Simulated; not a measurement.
Input and command of a plane-wave DFT calculation:

```yaml
crystal:
  lattice:
    - [5.0376935905, 0.0, 0.0]
    - [0.0, 3.12543778, 0.0]
    - [-0.0033559659, 0.0, 5.4111720837]
  atoms:
    - { symbol: Al, position: [0.50009873, 0.5, 0.16728039] }
    - { symbol: Al, position: [0.00076357, 0.5, 0.83496431] }
    - { symbol: Al, position: [0.00088655, 0.0, 0.3315828] }
    - { symbol: Ga, position: [0.49971489, 0.0, 0.66616374] }
    - { symbol: "N", position: [0.11013543, 0.0, 0.66629554] }
    - { symbol: "N", position: [0.12258652, 0.5, 0.16717386] }
    - { symbol: "N", position: [0.62590355, 0.5, 0.84127752] }
    - { symbol: "N", position: [0.62350976, 0.0, 0.32526284] }
basis:
  ecutwfc: 420
kpoints:
  mp_grid: { grid: [4, 6, 4] }
hamiltonian:
  xc: pbe
scf:
  occupations: { method: gaussian, width: 0.02 }
output:
  forces: true
  stress: true
  eigenvalues: true
```

```bash
dft run input.yaml --threads 2 --pin off --max-ram 5120MiB --backend cpu --events-out ev --progress --plain --runs-dir out
```

Processor: Intel(R) Xeon(R) Processor @ 2.50GHz (Skylake/Cascade Lake), 2 threads, on a host shared with other jobs.

Q: Estimate time, memory and problem size.

A: About 16 s on 2 threads of Intel(R) Xeon(R) Processor @ 2.50GHz (Skylake/Cascade Lake), on a shared host, peak memory 0.39 GiB. It solves 29 bands at 40 k points (the mesh reduced by the symmetry that the task leaves, which can be less than the crystal's) with about 1681 plane waves, in 7 SCF iterations.
